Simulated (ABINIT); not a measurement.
Cr:

```xyz
2
Lattice="2.7140 0.0000 0.0000 -1.3570 2.3504 0.0000 0.0000 0.0000 4.4100" Properties=species:S:1:pos:R:3 pbc="T T T"
Cr    1.3570    0.7835    3.3075
Cr    0.0000    1.5669    1.1025
```

This isn't the form of Cr at room conditions, which is bcc.

Program: ABINIT 10.8.3 (patched build). Alike in all runs: task single point; level PBE; potentials or basis JTH PAW PBE v2.0; cell as given; k mesh 11 × 11 × 6; cutoff (eV) 626; smearing fermi-dirac 0.05 eV. Hardware: 1 thread of Intel(R) Xeon(R) 6975P-C (Granite Rapids), with other jobs on the host.

**Question.** Order these runs on this cell by their wall time, lowest first.
A. spin collinear, ferrimagnetic start
B. spin off
C. spin collinear, ferromagnetic start

**Answer.** B (36 s), C (93 s), A (340 s).

Caveats: the moment fell far below its start of 5 μB, so a state of higher moment may lie lower in energy (some runs).
